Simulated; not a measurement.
# SrN: reading a single point

```
CELL_PARAMETERS angstrom
6.83646 1.93493 0.00000
6.83646 -1.93493 0.00000
0.56112 0.00000 -6.80606
ATOMIC_POSITIONS crystal
N 0.02210 0.02210 0.91670
N 0.97790 0.97790 0.08330
Sr 0.35590 0.35590 0.90800
Sr 0.64410 0.64410 0.09200
N 0.24410 0.24410 0.25140
N 0.75590 0.75590 0.74860
Sr 0.15400 0.15400 0.60740
Sr 0.84600 0.84600 0.39260
```

Method: LDA, no spin polarisation; PAW, plane waves to 420 eV, 7×7×4 Γ-centred mesh, fermi-dirac occupations (width 0.1 eV), atoms fixed.

Is there a gap?

It is a metal, with about 4.8 states/eV a cell as the mean within 0.25 eV of the Fermi level, mostly N p (73 %).

What is the formation energy?

-0.75 eV an atom against the elements' usual phases (free molecules for gases, crystals otherwise, with no correction for O₂ or N₂), so it is bound against them; other compounds may still compete. Relaxing would lower it.

Where is the largest force?

The largest is on N1 (and as large on other atoms): 1.90 eV/Å, components (-0.61, 0.00, -1.80). It makes 6° with the line to a nearest neighbour, N2 at 1.24 Å, pointing towards it.

What do density and ELF say about some of the short contacts?

N–N at 1.24 Å: least valence density 3.23 e/Å³ and ELF 0.86 there. N–Sr at 2.61 Å: least valence density 0.25 e/Å³ and ELF 0.13 there. Both are smooth PAW fields, read partly inside the augmentation spheres.

Which element gives electrons and which takes them?

Bader charges in e: Sr +1.22 to +1.33, N -1.84 to -0.70. In the mean Sr gives up most and N takes most.

What does the stress say?

The pressure is -6.7 GPa (compression positive), so with the atoms held at these fractions the cell would first shrink; the forces are large, so a full relaxation may end otherwise. The principal stresses -8.3, -6.4, -5.4 GPa differ, so its shape would change too.

Origin: a database entry at a rescaled volume. Caveats: many states at the Fermi level without spin polarisation, so a magnetic state may lie lower; atoms or cell far from equilibrium.

The run behind this (8 atoms in its input) took 1.9 min on one thread (processor not recorded). The program was a development build.
